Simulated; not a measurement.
Input and command of a calculation (plane waves; scalar-relativistic PAW potentials unless the input names others):

```yaml
crystal:
  lattice:
    - [4.0416539356, 0.0, 0.0]
    - [-2.0208269678, 3.5001749815, 0.0]
    - [0.0, 0.0, 6.6411715616]
  atoms:
    - { symbol: Al, position: [0.3333333333, 0.6666666667, 0.0006951193] }
    - { symbol: Al, position: [0.6666666667, 0.3333333333, 0.5006951193] }
    - { symbol: As, position: [0.3333333333, 0.6666666667, 0.3753048807] }
    - { symbol: As, position: [0.6666666667, 0.3333333333, 0.8753048807] }
kpoints:
  mp_grid: { grid: [12, 12, 4] }
hamiltonian:
  xc: lda
scf:
  occupations: { method: gaussian, width: 0.02 }
  convergence: { dr2_threshold: 1.0e-11 }
output:
  forces: true
  eigenvalues: true
  stress: true
accuracy: medium
```

```bash
dft run input.yaml --threads 1 --pin off --max-ram 2560MiB --backend cpu --events-out ev --progress --plain --runs-dir out
```

Abridged log:
```
Basis set: ecut = 420 eV, 1811 PW (Γ)
Bands: 22, of which v1, the nominal top of the filled ones, is band 18 counted from 1 (17 counted from 0)
Symmetry: 12 space group operations
k-points: 57 of 576 (time reversal used)
SCF iter   1: F=—  HF=-10574.911457 eV  |F-HF|=—  |Δ(HF+E_count)|=         —  Δρ=3.88e-3  dr2=7.37e-3  ethr=1.77e-3  ⟨swp⟩=6.2  Hψ=6192  notcnv=0
SCF iter   2: F=—  HF=-10574.909424 eV  |F-HF|=—  |Δ(HF+E_count)|=   2.03e-3  Δρ=2.25e-3  dr2=2.66e-3  ethr=2.05e-5  ⟨swp⟩=1.9  Hψ=1980  notcnv=0
SCF iter   3: F=—  HF=-10574.909152 eV  |F-HF|=—  |Δ(HF+E_count)|=   2.71e-4  Δρ=2.79e-4  dr2=9.39e-5  ethr=7.39e-6  ⟨swp⟩=1.0  Hψ=1254  notcnv=0
SCF iter   4: F=—  HF=-10574.909155 eV  |F-HF|=—  |Δ(HF+E_count)|=   2.43e-6  Δρ=7.29e-5  dr2=5.76e-6  ethr=2.61e-7  ⟨swp⟩=2.1  Hψ=1615  notcnv=0
SCF iter   5: F=—  HF=-10574.909157 eV  |F-HF|=—  |Δ(HF+E_count)|=   2.31e-6  Δρ=1.53e-5  dr2=3.74e-7  ethr=1.60e-8  ⟨swp⟩=2.2  Hψ=1642  notcnv=0
SCF iter   6: F=—  HF=-10574.909157 eV  |F-HF|=—  |Δ(HF+E_count)|=   7.77e-8  Δρ=3.09e-6  dr2=1.39e-8  ethr=1.04e-9  ⟨swp⟩=2.0  Hψ=2280  notcnv=0
SCF iter   7: F=—  HF=-10574.909157 eV  |F-HF|=—  |Δ(HF+E_count)|=   1.09e-8  Δρ=1.88e-6  dr2=3.07e-9  ethr=3.86e-11  ⟨swp⟩=2.0  Hψ=2280  notcnv=0
SCF iter   8: F=—  HF=-10574.909157 eV  |F-HF|=—  |Δ(HF+E_count)|=   5.31e-9  Δρ=4.52e-7  dr2=2.55e-10  ethr=8.53e-12  ⟨swp⟩=2.0  Hψ=2280  notcnv=0
SCF iter   9: F=-10574.909157 eV  HF=-10574.909157 eV  |F-HF|=0.00e0  |Δ(HF+E_count)|=  1.51e-10  Δρ=6.89e-8  dr2=6.82e-12  ethr=1.00e-12  ⟨swp⟩=4.0  Hψ=6123  notcnv=0
SCF 1 converged in 9 iterations: F = -10574.909157 eV  dr2 = 6.82e-12
SCF converged after 9 iterations
Free energy (F): -10574.909157 eV
Harris-Foulkes:  -10574.909157 eV  (|F-HF|=0.00e0)
Internal energy: -10574.909157 eV  (E = F + TS)
E sigma→0 (E₀):  -10574.909157 eV
Fermi energy:    6.621840 eV
--- Forces (eV/Å), atoms counted from 1 ---
  atom   1  Al     0.00000000     0.00000000    -0.00414410
  atom   2  Al     0.00000000     0.00000000    -0.00414410
  atom   3  As     0.00000000     0.00000000     0.00414423
  atom   4  As     0.00000000     0.00000000     0.00414423
--- Stress (GPa, compression-positive) ---
       -3.538560       0.000000       0.000000
        0.000000      -3.538560       0.000000
        0.000000       0.000000      -3.522613
  P = ⅓ Tr σ = -3.5332 GPa (-35.332 kbar)
```

Apart from outputs, empty bands and the relaxation, which only the reference makes, the input differs from a reference run on usual settings in hamiltonian.xc: "pbe" → "lda"; accuracy: not typed → "medium"; scf.convergence.dr2_threshold: not typed → 1e-11; basis.ecutwfc: 420 → not typed. The reference, at the same geometry, ended its own course with pressure 0.02 GPa, largest force 0.002 eV/Å, gap on the mesh 1.70 eV. This run converged in 9 SCF iterations with a total energy on another zero, pressure -3.53 GPa, largest force 0.004 eV/Å, gap on the mesh 1.57 eV.

Time: 5.8 s on 1 thread of Intel(R) Xeon(R) 6975P-C (Granite Rapids) (shared host), peak memory 0.38 GiB.